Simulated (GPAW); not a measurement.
# ZrN (Fm-3m) in GPAW: further runs, part 2 of 3

GPAW 26.7.0. The steps go on from the part before.

## Step 3: Band structure, SCAN, spin-orbit coupling, no magnetisation

run.py

```python
import numpy as np
from ase.dft.bandgap import bandgap
from ase.io import read, write
from ase.units import GPa
from gpaw import GPAW, PW
from gpaw.spinorbit import soc_eigenstates

atoms = read('ZrN.xyz')

calc = GPAW(mode=PW(800),
            xc='MGGA_X_SCAN+MGGA_C_SCAN',
            kpts={'size': (8, 8, 8), 'gamma': True},
            occupations={'name': 'fermi-dirac', 'width': 0.05},
            nbands=19,
            convergence={'density': 1e-05, 'energy': 1e-05},
            maxiter=150,
            txt='gpaw.txt')
atoms.calc = calc
energy = atoms.get_potential_energy()
forces = atoms.get_forces()
stress = atoms.get_stress()
calc.write('gs.gpw')
write('result.traj', atoms)
print(f'Energy: {energy:.6f} eV')
print('Forces (eV/A):')
print(forces.round(4))
print('Stress (GPa):', (stress / GPa).round(3))
print('Fermi level:', round(calc.get_fermi_level(), 4), 'eV')
print(f'Gap: {bandgap(calc)[0]:.4f} eV, direct: {bandgap(calc, direct=True)[0]:.4f} eV')

path = atoms.cell.bandpath('GXWKGLUWLK,UX', npoints=80, eps=1e-4)
bs_calc = calc.fixed_density(kpts=path, symmetry='off', nbands=28,
                             convergence={'bands': 'CBM+6.0', 'eigenstates': 1e-6}, txt='bands.txt')
bs = bs_calc.band_structure()
bs.write('bs.json')
print(f'Gap on the path: {bandgap(bs_calc)[0]:.4f} eV')

soc = soc_eigenstates(bs_calc, theta=0, phi=0, ignore_xc_potential=True)
np.savetxt('soc_bands.dat', soc.eigenvalues(), fmt='%.4f')
mesh = soc_eigenstates('gs.gpw', theta=0, phi=0, ignore_xc_potential=True)
np.savetxt('soc_mesh.dat', mesh.eigenvalues(), fmt='%.4f')
print('Fermi level with spin-orbit coupling:', round(mesh.fermi_level, 4), 'eV')
```

ZrN.xyz

```xyz
2
Lattice="0.0000000000 2.3000000000 2.3000000000 2.3000000000 0.0000000000 2.3000000000 2.3000000000 2.3000000000 0.0000000000" Properties=species:S:1:pos:R:3 pbc="T T T"
Zr     2.3000000000      2.3000000000      2.3000000000
N      0.0000000000      0.0000000000      0.0000000000
```

Potentials or basis: GPAW PAW data sets (gpaw-data 1.2.1), pw.

Run with:

```
> OMP_NUM_THREADS=1 python run.py
```

gpaw.txt:

```text
__  _  _
 | _ |_)|_||  |
 |__||  | ||/\| - 26.7.0

Input parameters:
  mode=PW(ecut=800.0),
  convergence={'density': 1e-05, 'energy': 1e-05},
  kpts=MonkhorstPack(size=(8, 8, 8), gamma=True),
  maxiter=150,
  nbands=19,
  occupations=Occupations(name='fermi-dirac', width=0.05),
  xc=XC(name='MGGA_X_SCAN+MGGA_C_SCAN')

Diagonalizing LCAO Hamiltonian
Converting LCAO to pw mode

              Zr

       N

Atoms  # Å, Bohr magnetons
|   | symbol |        x |        y |        z |    initial magnetic moments |
|---|--------|----------|----------|----------|-----------------------------|
| 0 |     Zr | 2.300000 | 2.300000 | 2.300000 | ( 0.0000,  0.0000,  0.0000) |
| 1 |      N | 0.000000 | 0.000000 | 0.000000 | ( 0.0000,  0.0000,  0.0000) |

Unit cell  # Å
| periodic |        x |        y |        z |  lengths |    angles |
|----------|----------|----------|----------|----------|-----------|
|      yes | 0.000000 | 2.300000 | 2.300000 | 3.252691 | 60.000000 |
|      yes | 2.300000 | 0.000000 | 2.300000 | 3.252691 | 60.000000 |
|      yes | 2.300000 | 2.300000 | 0.000000 | 3.252691 | 60.000000 |

Number of symmetries: 48
Symmetry operations  # r_c * U_cc + t_c -> r_c
|    | kind |            matrix            |
|----|------|------------------------------|
|  0 |  σ   |  1, 0, 0,  1, 0,-1,  1,-1, 0 |
|  1 |  C2  |  1, 0, 0,  1,-1, 0,  1, 0,-1 |
|  2 |  E   |  1, 0, 0,  0, 1, 0,  0, 0, 1 |
|  3 |  σ   |  1, 0, 0,  0, 0, 1,  0, 1, 0 |
|  4 |  C4  |  1, 0,-1,  1, 0, 0,  1,-1, 0 |
|  5 |  S6  |  1, 0,-1,  1,-1, 0,  1, 0, 0 |
|  6 |  σ   |  1, 0,-1,  0, 1,-1,  0, 0,-1 |
|  7 |  C3  |  1, 0,-1,  0, 0,-1,  0, 1,-1 |
|  8 |  S6  |  1,-1, 0,  1, 0, 0,  1, 0,-1 |
|  9 |  C4  |  1,-1, 0,  1, 0,-1,  1, 0, 0 |
| 10 |  C3  |  1,-1, 0,  0,-1, 1,  0,-1, 0 |
| 11 |  σ   |  1,-1, 0,  0,-1, 0,  0,-1, 1 |
| 12 |  σ   |  0, 1, 0,  1, 0, 0,  0, 0, 1 |
| 13 |  C4  |  0, 1, 0,  0, 1,-1, -1, 1, 0 |
| 14 |  C3  |  0, 1, 0,  0, 0, 1,  1, 0, 0 |
| 15 |  S6  |  0, 1, 0, -1, 1, 0,  0, 1,-1 |
| 16 |  C2  |  0, 1,-1,  1, 0,-1,  0, 0,-1 |
| 17 |  σ   |  0, 1,-1,  0, 1, 0, -1, 1, 0 |
| 18 |  S4  |  0, 1,-1,  0, 0,-1,  1, 0,-1 |
| 19 |  C4  |  0, 1,-1, -1, 1, 0,  0, 1, 0 |
| 20 |  C3  |  0, 0, 1,  1, 0, 0,  0, 1, 0 |
| 21 |  σ   |  0, 0, 1,  0, 1, 0,  1, 0, 0 |
| 22 |  S6  |  0, 0, 1,  0,-1, 1, -1, 0, 1 |
| 23 |  C4  |  0, 0, 1, -1, 0, 1,  0,-1, 1 |
| 24 |  S4  |  0, 0,-1,  1, 0,-1,  0, 1,-1 |
| 25 |  C3  |  0, 0,-1,  0, 1,-1,  1, 0,-1 |
| 26 |  C2  |  0, 0,-1,  0,-1, 0, -1, 0, 0 |
| 27 |  S6  |  0, 0,-1, -1, 0, 0,  0,-1, 0 |
| 28 |  S4  |  0,-1, 1,  1,-1, 0,  0,-1, 0 |
| 29 |  C4  |  0,-1, 1,  0, 0, 1, -1, 0, 1 |
| 30 |  C2  |  0,-1, 1,  0,-1, 0,  1,-1, 0 |
| 31 |  σ   |  0,-1, 1, -1, 0, 1,  0, 0, 1 |
[... 88 lines left out ...]

  N:
    name:    Nitrogen
    Z:       7.0
    valence: 5
    core:    2
    charge:  0.0  # [|e|]
    compensation charges:
      type: gauss
      rc: 0.18  # [Å]
      lmax: 2
    cutoffs:
      filter: 1.11  # [Å]
      core: 0.96  # [Å]
    projectors
    | kind |    occ | energy [eV] | rcut [Å] |
    |------|--------|-------------|----------|
    |   2s |  2.000 |     -18.583 |    0.603 |
    |   2p |  3.000 |      -7.089 |    0.529 |
    |    s |        |       8.629 |    0.603 |
    |    p |        |      20.123 |    0.529 |
    |    d |        |       0.000 |    0.577 |

    Using partial waves for N as LCAO basis

Reference energy: -99375.292739  # eV

eigensolver:
  PPCG
  Converge bands: occupied
  niter=2

density mixing:
  MSR1-Mixer
  Pratt-step length: 0.05
  Maximum mixing coefficient: 0.75
  Old densities: 10
  SVD Regularization: 0.005
  Good broyden scale: 1.0
  Trust region scale: 1.0
  Backstep threshold: 4.0
  History deletion threshold: 6.0
  Fourier metric: weight=20.0, sigma=0.015

occupation numbers:
  Fermi-Dirac:
    width: 0.0500  # eV

poisson solver:
  ecut: 6400.0  # eV

xc functional:
  name: MGGA_X_SCAN+MGGA_C_SCAN with 2 nearest neighbor stencil

convergence criteria:
[... 6 lines left out ...]
|iter     | |      energy | eigst |  dens |
|---------|-|-------------|-------|-------|
|iter:   1| |  -47.552416 | +0.23 |       |
|iter:   2| |  -41.020182 | -0.87 | -0.88 |
|iter:   3| |  -39.931902 | -0.96 | -0.94 |
|iter:   4| |  -40.078180 | -1.39 | -1.61 |
|iter:   5| |  -40.094797 | -2.59 | -1.79 |
|iter:   6| |  -40.095644 | -3.68 | -2.41 |
|iter:   7| |  -40.095673 | -4.90 | -3.18 |
|iter:   8| |  -40.095674c| -6.08 | -3.75 |
|iter:   9| |  -40.095673c| -7.67c| -4.43 |
|iter:  10| |  -40.095673c| -8.22c| -5.21c|

Converged in 10 steps
Energy contributions relative to reference atoms: (reference = -99375.292739)

Energy contributions:
  Kinetic:          15.340388
  Coulomb:         -16.947517
  Zero:              0.251634
  External:          0.000000
  Xc:              -38.735944
  Entropy:          -0.008466
  Spinorbit:         0.000000
  ----------------------------
  Free energy:     -40.099906
  Extrapolated:    -40.095673

dipole moment: (-11.428550, -11.428550, -11.428550)  # |e|*Ang

Fermi level: 12.961
Eigenvalues  # (at kpt = [0.000, 0.000, 0.000])
| band index |      eig [eV] | occ [0-2] |
|------------|---------------|-----------|
|          0 |       -38.688 |     2.000 |
|        ... |               |           |
|          3 |       -15.546 |     2.000 |
|          4 |        -4.479 |     2.000 |
|          5 |         9.952 |     2.000 |
|          6 |         9.952 |     2.000 |
|          7 |         9.952 |     2.000 |
|          8 |        12.586 |     1.999 |
[... 8 lines left out ...]
|         17 |        35.778 |     0.000 |
|         18 |        38.641 |     0.000 |

No gap
No difference between direct/indirect transitions

Forces  # eV/Ang
|        x |        y |        z |
|----------|----------|----------|
| -0.00000 | -0.00000 | -0.00000 |  # Zr   0
|  0.00000 |  0.00000 | -0.00000 |  # N    1

Stress tensor  # eV/Ang^3
|        x |        y |        z |
|----------|----------|----------|
| 0.027835 | 0.000000 | 0.000000 |
| 0.000000 | 0.027835 | 0.000000 |
| 0.000000 | 0.000000 | 0.027835 |

# Writing to gs.gpw (mode='')
```

stdout:

```text
Energy: -40.095673 eV
Forces (eV/A):
[[-0. -0. -0.]
 [ 0.  0. -0.]]
Stress (GPa): [4.46 4.46 4.46 0.   0.   0.  ]
Fermi level: 12.9614 eV
Gap: 0.0000 eV, direct: 0.0000 eV
Gap on the path: 0.0000 eV
Fermi level with spin-orbit coupling: 12.9596 eV
```

bands.txt:

```text
Diagonalizing LCAO Hamiltonian
Converting LCAO to pw mode
convergence criteria:
- Maximum integral of absolute [eigenst]ate change: 1e-06 eV^2 / valence electron
maximum number of iterations: 150

SCF iterations
|iter     | |      energy | eigst |  dens |
|---------|-|-------------|-------|-------|
[... 85 lines left out ...]
         [0.40277778, 0.40277778, 0.69444444],
         [0.38888889, 0.38888889, 0.72222222],
         [0.375     , 0.375     , 0.75      ],
         [0.625     , 0.25      , 0.625     ],
         [0.59375   , 0.1875    , 0.59375   ],
         [0.5625    , 0.125     , 0.5625    ],
         [0.53125   , 0.0625    , 0.53125   ],
         [0.5       , 0.        , 0.5       ]])),
  maxiter=150,
  nbands=28,
  occupations=Occupations(name='fermi-dirac', width=0.05),
  symmetry=Symmetry(point_group=False, time_reversal=False),
  xc=XC(name='MGGA_X_SCAN+MGGA_C_SCAN')
```

Results:

| Property | Result |
| --- | --- |
| Free energy | -40.0999 eV |
| Pressure | -4.5 GPa |
| Band gap along the path | none (metal or under the smearing width) |

Levels at the corners of the path, in eV from the Fermi level:
```tsv
point	band 14	band 15	band 16	band 17	band 18	band 19
Γ	-2.99	-2.99	-2.99	-0.40	-0.40	-0.40
X	-3.58	-3.52	-3.52	-3.47	-3.47	3.35
W	-5.18	-5.03	-5.03	1.00	1.00	1.04
K	-5.14	-4.82	-4.82	-0.75	-0.75	3.46
Γ	-2.99	-2.99	-2.99	-0.40	-0.40	-0.40
L	-6.06	-6.05	-6.05	3.05	3.05	3.12
U	-5.14	-4.82	-4.82	-0.75	-0.75	3.46
W	-5.18	-5.03	-5.03	1.00	1.00	1.04
L	-6.06	-6.05	-6.05	3.05	3.05	3.12
K	-5.14	-4.82	-4.82	-0.75	-0.75	3.46
U	-5.14	-4.82	-4.82	-0.75	-0.75	3.46
X	-3.58	-3.52	-3.52	-3.47	-3.47	3.35
```

Caveat: spin-orbit coupling was added after a scalar SCF, so levels and gaps hold it while energy, forces, pressure and moments don't; this program's spin-orbit splittings come out too wide for heavy elements; the PAW data sets were made with another functional, which shifts forces and pressure a little.

(Part 2 of 3 ends here.)
